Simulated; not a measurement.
**Ti2C (R-3m): electronic heat capacity and spin susceptibility from the density of states**

All numbers below come from DFT PBE, scalar-relativistic, plane waves, PAW.

Plane waves to 420 eV, a k mesh through Γ of 18×18×18 on the computed 3-atom cell and Gaussian smearing (0.10 eV); no spin polarisation.

Relaxed cell: R-3m, a = 3.084 Å, b = 3.084 Å, c = 14.482 Å, α = 90.00°, β = 90.00°, γ = 120.00°, 3 atoms in the primitive cell. Whether it is the stable form of this composition wasn't checked.

The density of states at the Fermi level is 1.922 states/eV in the cell of 3 atoms (1 formula unit; both spins, tetrahedra on a 27×27×27 mesh).

Task: What Sommerfeld coefficient and Pauli susceptibility does this give?

Result: Per formula unit N(E_F) = 1.922 states/eV. γ = (π²/3) k_B² N(E_F) N_A = 2.357 mJ/(mol K²) per state/eV, so γ = 4.5 mJ/(mol K²), a mole of formula units. χ_P = μ_B² N(E_F) N_A = 3.23×10⁻⁵ emu/mol per state/eV gives 6.2×10⁻⁵ emu/mol. This is the bare band result: a measured γ of the same phase is as a rule larger by a factor 1 + λ from phonons and spin fluctuations, the spin part of χ is larger by the Stoner factor, and a measured χ also holds orbital and core terms. N(E_F) at one energy is sensitive to the mesh where the density of states has sharp peaks.

Run time: a run of the PBE single point behind this (3 atoms in its input) took 1.9 min (wall time) on one thread of Intel Xeon Platinum 8259CL (Skylake/Cascade Lake), with a peak memory of 1.1 GiB. The command was `dft run input.yaml --threads 1 --pin off --max-ram 2560MiB --backend cpu --events-out ev --progress --plain --runs-dir out`. The host was shared, and the program was a development build.
